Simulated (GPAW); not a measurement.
Runs of GPAW 26.7.0 on SiC. Symmetry: P6_3mc, No. 186, hexagonal system. The conventional cell has a = 3.076 Å, b = 3.076 Å, c = 10.071 Å, α = 90.00°, β = 90.00°, γ = 120.00°. Si (site symmetry 3m) is surrounded by 4 C at 1.88 to 1.89 Å. Si (site symmetry 3m) has 4 C at 1.88 to 1.89 Å as nearest neighbours. C (site symmetry 3m) has 4 Si at 1.88 to 1.89 Å as nearest neighbours. C (site symmetry 3m) has 4 Si at 1.88 to 1.89 Å as nearest neighbours. The cell is a database's computed one.

```csv
task,level,potentials or basis,cell,optimizer,fmax,max steps,target pressure,band path,gap on the mesh (eV),pressure (GPa),largest force (eV/Å)
relaxation of cell and atoms,SCAN+D4,"GPAW PAW data sets (gpaw-data 1.2.1), pw",relaxed to -1 GPa,BFGS,0.01 eV/Å,60,-1 GPa,-,2.58,-1.0,0.01
band structure,PBEsol,"PAW data sets generated in the run's folder for this functional, pw",as given,-,-,-,-,"GMKGALHA,LM,KH",2.11,1.7,-
band structure,revPBE,"the program's PAW data sets (release 1.2.1) made for this functional, pw",as given,-,-,-,-,"GMKGALHA,LM,KH",2.22,7.7,-
band structure,C09-vdW,"GPAW PAW data sets (gpaw-data 1.2.1), pw",as given,-,-,-,-,"GMKGALHA,LM,KH",(b),-,0.01
band structure,optPBE-vdW,"GPAW PAW data sets (gpaw-data 1.2.1), pw",as given,-,-,-,-,"GMKGALHA,LM,KH",(a),-,0.01
```

Alike in all rows: no spin polarisation; k mesh 6 × 6 × 2; cutoff (eV) 800; smearing fermi-dirac 0.05 eV.

Question: Fill in the values left out.

Answer: (a) 2.38; (b) 2.19.

Caveats: the PAW data sets were made with another functional, which shifts forces and pressure a little (some runs); the real-space grid changes only in steps as the cell moves (some runs).

A k mesh can miss the band edges.

Runs at the PBE level aren't shown here.

Wall-clock times with 8 atoms in the input: optPBE-vdW band structure, 3.5 min; revPBE band structure, 3.5 min; PBEsol band structure, 3.7 min; C09-vdW band structure, 3.8 min; SCAN+D4 cell relaxation, 14 min. They ran on one thread of AMD EPYC 9R45 (Zen 5) or Intel Xeon Platinum 8375C (Ice Lake). Each time covers all that its run computed. The hosts were shared, so the times are rough.
